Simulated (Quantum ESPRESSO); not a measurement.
# Te2Pd (Merenskyite) (P-3m1) in Quantum ESPRESSO: equation of state

How stiff is Te2Pd (Merenskyite) in PBE, and what volume does it want? The cell is scaled to several volumes.

Everything below comes from runs of Quantum ESPRESSO 7.5. Logs are shortened: lines on timing, memory, paths and dates and some standing lists are left out, and cuts for length are marked.

## 1. Starting point

Symmetry: P-3m1, No. 164, trigonal system. The conventional cell has a = 4.037 Å, b = 4.037 Å, c = 5.126 Å, α = 90.00°, β = 90.00°, γ = 120.00°. Te (site symmetry 3m) is surrounded by 3 Pd at 2.66 Å. Pd (site symmetry -3m) has 6 Te at 2.66 Å as nearest neighbours.

## 2. Single point, PBE, 22.66 Å³/atom

Input file pw.in:

```
&CONTROL
  calculation = 'scf'
  prefix = 'pwscf'
  outdir = './tmp'
  pseudo_dir = './pseudo'
  tprnfor = .true.
  tstress = .true.
  disk_io = 'nowf'
/
&SYSTEM
  ibrav = 0
  nat = 3
  ntyp = 2
  ecutwfc = 60
  ecutrho = 440
  nbnd = 22
  occupations = 'smearing'
  smearing = 'fd'
  degauss = 0.00367493
/
&ELECTRONS
  conv_thr = 6d-10
  electron_maxstep = 120
  mixing_beta = 0.5
/
ATOMIC_SPECIES
Te   127.6000 Te_pbe_v1.uspp.F.UPF
Pd   106.4200 Pd_ONCV_PBE-1.0.oncvpsp.upf
CELL_PARAMETERS angstrom
   3.9540993278    0.0000000000    0.0000000000
  -1.9770496639    3.4243504670    0.0000000000
   0.0000000000    0.0000000000    5.0215543105
ATOMIC_POSITIONS crystal
Te     0.6666666667    0.3333333333    0.7500000000
Te     0.3333333333    0.6666666667    0.2500000000
Pd     0.0000000000    0.0000000000    0.0000000000
K_POINTS automatic
8 8 5 0 0 0
```

Potentials or basis: SSSP 1.3 efficiency PBE.

The run is started by

```console
> OMP_NUM_THREADS=1 pw.x -in pw.in > pw.out
```

pw.out:

```text
This program is part of the open-source Quantum ESPRESSO suite
     for quantum simulation of materials; please cite
         "P. Giannozzi et al., J. Phys.:Condens. Matter 21 395502 (2009);
         "P. Giannozzi et al., J. Phys.:Condens. Matter 29 465901 (2017);
         "P. Giannozzi et al., J. Chem. Phys. 152 154105 (2020);
     in publications or presentations arising from this work. More details at

     Message from routine setup:
     using ibrav=0 with symmetry is DISCOURAGED, use correct ibrav instead

     G-vector sticks info
     --------------------
     sticks:   dense  smooth     PW     G-vecs:    dense   smooth      PW
     Sum        1675     925    265                71469    28895    4441

     Using Slab Decomposition

     bravais-lattice index     =            0
     lattice parameter (alat)  =       7.4722  a.u.
     unit-cell volume          =     458.8392 (a.u.)^3
     number of atoms/cell      =            3
     number of atomic types    =            2
     number of electrons       =        30.00
     number of Kohn-Sham states=           22
     kinetic-energy cutoff     =      60.0000  Ry
     charge density cutoff     =     440.0000  Ry
     scf convergence threshold =      6.0E-10
     mixing beta               =       0.5000
     number of iterations used =            8  plain     mixing
     Exchange-correlation= PBE
                           (   1   4   3   4   0   0   0)

     celldm(1)=   7.472165  celldm(2)=   0.000000  celldm(3)=   0.000000
     celldm(4)=   0.000000  celldm(5)=   0.000000  celldm(6)=   0.000000

     crystal axes: (cart. coord. in units of alat)
               a(1) = (   1.000000   0.000000   0.000000 )
               a(2) = (  -0.500000   0.866025   0.000000 )
               a(3) = (   0.000000   0.000000   1.269962 )

     reciprocal axes: (cart. coord. in units 2 pi/alat)
               b(1) = (  1.000000  0.577350 -0.000000 )
               b(2) = (  0.000000  1.154701  0.000000 )
               b(3) = (  0.000000 -0.000000  0.787425 )

     PseudoPot. # 1 for Te read from file:
     Te_pbe_v1.uspp.F.UPF
     Pseudo is Ultrasoft + core correction, Zval =  6.0
     Generated by new atomic code, or converted to UPF format
     Using radial grid of  891 points,  5 beta functions with:
                l(1) =   0
                l(2) =   0
                l(3) =   1
                l(4) =   1
                l(5) =   2
     Q(r) pseudized with  6 coefficients,  rinner =    1.800   1.800   1.800
                                                       1.800   1.800

     PseudoPot. # 2 for Pd read from file:
     Pd_ONCV_PBE-1.0.oncvpsp.upf
     Pseudo is Norm-conserving, Zval = 18.0
     Generated using ONCVPSP code by D. R. Hamann
     Using radial grid of 1410 points,  6 beta functions with:
                l(1) =   0
                l(2) =   0
                l(3) =   1
                l(4) =   1
                l(5) =   2
                l(6) =   2

     atomic species   valence    mass     pseudopotential
     Te                6.00   127.60000     Te( 1.00)
     Pd               18.00   106.42000     Pd( 1.00)

     12 Sym. Ops., with inversion, found

   Cartesian axes

     site n.     atom                  positions (alat units)
         1        Te     tau(   1) = (   0.5000000   0.2886751   0.9524712  )
         2        Te     tau(   2) = (  -0.0000000   0.5773503   0.3174904  )
         3        Pd     tau(   3) = (   0.0000000   0.0000000   0.0000000  )

     number of k points=    40  Fermi-Dirac smearing, width (Ry)=  0.0037
                       cart. coord. in units 2pi/alat
        k(    1) = (   0.0000000   0.0000000   0.0000000), wk =   0.0062500
        k(    2) = (   0.0000000   0.0000000   0.1574851), wk =   0.0125000
        k(    3) = (   0.0000000   0.0000000   0.3149702), wk =   0.0125000
        k(    4) = (   0.0000000   0.1443376   0.0000000), wk =   0.0375000
        k(    5) = (   0.0000000   0.1443376   0.1574851), wk =   0.0375000
        k(    6) = (   0.0000000   0.1443376   0.3149702), wk =   0.0375000
[... 32 lines left out ...]
        k(   39) = (  -0.1250000   0.5051815  -0.1574851), wk =   0.0750000
        k(   40) = (  -0.1250000   0.5051815  -0.3149702), wk =   0.0750000

     Dense  grid:    71469 G-vectors     FFT dimensions: (  50,  50,  64)

     Smooth grid:    28895 G-vectors     FFT dimensions: (  40,  40,  48)

     Initial potential from superposition of free atoms

     starting charge      29.9992, renormalised to      30.0000
     Starting wfcs are   18 randomized atomic wfcs +    4 random wfcs

     Self-consistent Calculation

     iteration #  1     ecut=    60.00 Ry     beta= 0.50
     Davidson diagonalization with overlap
     ethr =  1.00E-02,  avg # of iterations =  5.5

     total energy              =    -306.02574064 Ry
     estimated scf accuracy    <       0.44533919 Ry

     iteration #  2     ecut=    60.00 Ry     beta= 0.50
     Davidson diagonalization with overlap
     ethr =  1.48E-03,  avg # of iterations =  2.3

     total energy              =    -306.04059144 Ry
     estimated scf accuracy    <       1.21395301 Ry

     iteration #  3     ecut=    60.00 Ry     beta= 0.50
     Davidson diagonalization with overlap
     ethr =  1.48E-03,  avg # of iterations =  2.0
[... 43 lines left out ...]
     total energy              =    -306.23690817 Ry
     estimated scf accuracy    <       0.00000002 Ry

     iteration # 10     ecut=    60.00 Ry     beta= 0.50
     Davidson diagonalization with overlap
     ethr =  5.72E-11,  avg # of iterations =  2.0

     total energy              =    -306.23690818 Ry
     estimated scf accuracy    <          1.3E-09 Ry

     iteration # 11     ecut=    60.00 Ry     beta= 0.50
     Davidson diagonalization with overlap
     ethr =  4.28E-12,  avg # of iterations =  1.9

     End of self-consistent calculation

          k = 0.0000 0.0000 0.0000 (  3605 PWs)   bands (ev):

   -73.9583 -39.7631 -39.7631 -39.6267  -2.5191   1.3179   4.9946   5.8019
     5.8019   7.7288   7.7288   9.1614  11.5233  11.5233  12.6269  12.6269
    13.6083  14.6047  17.4734  18.0821  18.0821  21.6798

          k = 0.0000 0.0000 0.1575 (  3569 PWs)   bands (ev):

   -73.9583 -39.7631 -39.7631 -39.6267  -2.3204   0.6374   5.7966   5.8290
     5.8290   7.7138   7.7138   9.2425  11.2323  11.2323  12.8305  13.0581
    13.0581  14.8900  17.6806  17.6806  17.9266  20.6146

          k = 0.0000 0.0000 0.3150 (  3612 PWs)   bands (ev):

   -73.9583 -39.7631 -39.7631 -39.6268  -1.7981  -0.4320   5.8737   5.8737
     6.9736   7.6920   7.6920   9.5910  10.9103  10.9103  11.3511  13.6833
    13.6833  15.9332  17.1162  17.1162  18.1655  19.4730
[... 43 lines left out ...]
          k = 0.0000 0.4330 0.1575 (  3607 PWs)   bands (ev):

   -73.9581 -39.7683 -39.7643 -39.6259  -1.0418   0.4121   5.1190   6.1132
     6.3046   7.5297   7.7322   8.2945   9.1101   9.2139  10.8855  11.9548
    13.2012  15.5756  16.6427  19.3129  20.6687  20.9565

          k = 0.0000 0.4330 0.3150 (  3607 PWs)   bands (ev):

   -73.9581 -39.7683 -39.7643 -39.6259  -0.7000   0.0639   4.8800   5.8064
     6.2499   7.7099   7.7179   8.3968   8.7303   9.7145  11.7387  12.1973
    12.4298  15.9333  16.7328  20.1542  20.7291  21.0162

          k = 0.0000-0.5774 0.0000 (  3626 PWs)   bands (ev):

   -73.9581 -39.7692 -39.7646 -39.6257  -0.5659  -0.0111   5.2831   6.5422
     6.8208   7.9583   7.9670   8.0801   8.2359   8.5233   9.1426  11.8556
    14.3522  15.3719  17.6609  17.8465  18.3946  22.9563

          k = 0.0000-0.5774 0.1575 (  3614 PWs)   bands (ev):

   -73.9581 -39.7692 -39.7646 -39.6257  -0.4880   0.0072   5.0160   6.4290
     6.4393   7.7588   7.9496   8.0595   8.3878   8.5551   9.9444  12.7209
    13.4521  15.6113  16.2362  19.1339  20.2843  22.4950

          k = 0.0000-0.5774 0.3150 (  3600 PWs)   bands (ev):

   -73.9581 -39.7692 -39.7645 -39.6258  -0.3312   0.0121   4.6426   5.8951
     6.3074   7.4899   7.9434   8.0607   8.4483   9.1242  11.1098  12.3109
    13.2736  16.2833  16.5338  19.5270  20.5953  21.4260

          k = 0.1250 0.2165 0.0000 (  3587 PWs)   bands (ev):

   -73.9582 -39.7654 -39.7638 -39.6263  -2.0124   0.9939   5.5413   6.0791
     6.1647   7.4309   7.5078   8.7003   9.4926   9.6923  12.2563  12.7279
    13.5263  16.5849  16.8391  18.5993  19.6003  20.1332

          k = 0.1250 0.2165 0.1575 (  3594 PWs)   bands (ev):

   -73.9582 -39.7654 -39.7638 -39.6263  -1.8264   0.5737   5.3911   6.0702
     6.7092   7.2823   7.5495   8.7405   9.7206  10.0925  11.3014  12.7807
    13.7426  16.3090  17.3852  18.2437  19.1559  20.0090

          k = 0.1250 0.2165 0.3150 (  3594 PWs)   bands (ev):
[... 101 lines left out ...]
          k = 0.0000 0.4330-0.1575 (  3607 PWs)   bands (ev):

   -73.9581 -39.7683 -39.7643 -39.6259  -0.9454   0.2001   5.4790   6.4544
     6.5752   7.3512   7.5564   8.2464   8.8948   9.0512   9.2899  13.6070
    13.6558  15.9103  16.4142  19.0446  20.0072  20.7718

          k = 0.0000 0.4330-0.3150 (  3607 PWs)   bands (ev):

   -73.9581 -39.7683 -39.7643 -39.6259  -0.5176  -0.1909   5.0874   5.9840
     6.3273   7.6344   7.6410   8.3204   8.5465   9.5384  10.7856  12.4940
    13.4338  16.2016  17.1897  19.0123  20.7018  21.0210

          k =-0.1250 0.3608-0.1575 (  3602 PWs)   bands (ev):

   -73.9581 -39.7674 -39.7645 -39.6260  -1.2266   0.3780   5.5990   6.2531
     6.6597   7.1206   7.5099   8.2935   8.7060   9.5859  10.1410  12.7426
    13.8967  16.7930  17.2783  18.0946  19.3728  20.2128

          k =-0.1250 0.3608-0.3150 (  3608 PWs)   bands (ev):

   -73.9581 -39.7674 -39.7645 -39.6260  -0.7797  -0.1453   5.2667   5.9329
     6.6750   7.2585   7.6972   8.4264   8.9219   9.6678  10.5928  12.2198
    14.0008  16.8807  17.6555  18.7554  19.5552  20.4739

          k =-0.1250 0.5052-0.1575 (  3606 PWs)   bands (ev):

   -73.9581 -39.7687 -39.7650 -39.6257  -0.5405   0.0569   5.3154   6.2065
     6.8803   7.0098   7.6667   8.0570   8.3001   8.9695  10.0749  12.4238
    13.4628  16.2637  17.1098  18.4200  20.5985  21.3285

          k =-0.1250 0.5052-0.3150 (  3599 PWs)   bands (ev):

   -73.9581 -39.7687 -39.7650 -39.6258  -0.2264  -0.1310   4.9542   5.7311
     6.6351   7.3626   7.7145   8.0585   8.2555   9.0883  10.2721  12.6537
    14.1359  16.7568  17.3303  19.2442  20.6050  20.7456

     the Fermi energy is    11.7832 ev

!    total energy              =    -306.23690818 Ry
     estimated scf accuracy    <          1.4E-11 Ry
     smearing contrib. (-TS)   =      -0.00111055 Ry
     internal energy E=F+TS    =    -306.23579762 Ry

     The total energy is F=E-TS. E is the sum of the following terms:
     one-electron contribution =    -178.41944375 Ry
     hartree contribution      =     101.90077142 Ry
     xc contribution           =     -53.97658427 Ry
     ewald contribution        =    -175.74054103 Ry

     convergence has been achieved in  11 iterations

     Forces acting on atoms (cartesian axes, Ry/au):

     atom    1 type  1   force =     0.00000000   -0.00000000   -0.07173640
     atom    2 type  1   force =     0.00000000   -0.00000000    0.07173640
     atom    3 type  2   force =     0.00000000    0.00000000    0.00000000

     Total force =     0.101451     Total SCF correction =     0.000002

     Computing stress (Cartesian axis) and pressure

          total   stress  (Ry/bohr**3)                   (kbar)     P=      160.91
   0.00119313  -0.00000000  -0.00000000          175.52       -0.00       -0.00
  -0.00000000   0.00119313  -0.00000000           -0.00      175.52       -0.00
  -0.00000000  -0.00000000   0.00089522           -0.00       -0.00      131.69

=------------------------------------------------------------------------------=
   JOB DONE.
=------------------------------------------------------------------------------=
```

It took 57 s on 1 thread of Arm Neoverse V1, shared host; peak memory 0.24 GiB.

What came out:

- Free energy: -4166.5654 eV
- Pressure: 16.1 GPa
- Largest force: 1.844 eV/Å
- Band gap on the k mesh: none (metal or under the smearing width)

Caveat: the cell's inner coordinates are idealised or old, which leaves forces on the atoms.

## 3. Single point, PBE, 23.15 Å³/atom

Edit pw.in of step 2 so:

```diff
@@ -29,5 +29,5 @@
 CELL_PARAMETERS angstrom
-   3.9540993278    0.0000000000    0.0000000000
-  -1.9770496639    3.4243504670    0.0000000000
-   0.0000000000    0.0000000000    5.0215543105
+   3.9819460152    0.0000000000    0.0000000000
+  -1.9909730076    3.4484664057    0.0000000000
+   0.0000000000    0.0000000000    5.0569185342
 ATOMIC_POSITIONS crystal
```

Potentials or basis: SSSP 1.3 efficiency PBE.

The run is started by

```console
> OMP_NUM_THREADS=1 pw.x -in pw.in > pw.out
```

Run time: 57 s. Hardware: 1 thread of Arm Neoverse V1, shared host; peak memory 0.25 GiB.

The run converged. Its results:

- Free energy: -4166.6968 eV
- Pressure: 13.0 GPa
- Largest force: 1.576 eV/Å
- Band gap on the k mesh: none (metal or under the smearing width)

Caveat: the cell's inner coordinates are idealised or old, which leaves forces on the atoms.

## 4. Single point, PBE, 23.63 Å³/atom

Edit pw.in of step 3 so:

```diff
@@ -29,5 +29,5 @@
 CELL_PARAMETERS angstrom
-   3.9819460152    0.0000000000    0.0000000000
-  -1.9909730076    3.4484664057    0.0000000000
-   0.0000000000    0.0000000000    5.0569185342
+   4.0094085797    0.0000000000    0.0000000000
+  -2.0047042898    3.4722496842    0.0000000000
+   0.0000000000    0.0000000000    5.0917949365
 ATOMIC_POSITIONS crystal
```

The run is started by

```console
> OMP_NUM_THREADS=1 pw.x -in pw.in > pw.out
```

It took 59 s on 1 thread of Arm Neoverse V1, shared host; peak memory 0.25 GiB.

The run converged. Its results:

```yaml
Free_energy: -4166.8018 eV
Pressure: 10.2 GPa
Largest_force: 1.331 eV/Å
Band_gap_on_the_k_mesh: none (metal or under the smearing width)
```

Caveat: the cell's inner coordinates are idealised or old, which leaves forces on the atoms.

## 5. Single point, PBE, 24.11 Å³/atom

Edit pw.in of step 4 so:

```diff
@@ -29,5 +29,5 @@
 CELL_PARAMETERS angstrom
-   4.0094085797    0.0000000000    0.0000000000
-  -2.0047042898    3.4722496842    0.0000000000
-   0.0000000000    0.0000000000    5.0917949365
+   4.0365000000    0.0000000000    0.0000000000
+  -2.0182500000    3.4957115424    0.0000000000
+   0.0000000000    0.0000000000    5.1262000000
 ATOMIC_POSITIONS crystal
```

The run is started by

```console
> OMP_NUM_THREADS=1 pw.x -in pw.in > pw.out
```

Run time: 55 s. Hardware: 1 thread of Arm Neoverse V1, shared host; peak memory 0.26 GiB.

The run converged. Its results:

- Free energy: -4166.8833 eV
- Pressure: 7.8 GPa
- Largest force: 1.107 eV/Å
- Band gap on the k mesh: none (metal or under the smearing width)

Caveat: the cell's inner coordinates are idealised or old, which leaves forces on the atoms.

(Part 1 of 2 ends here.)
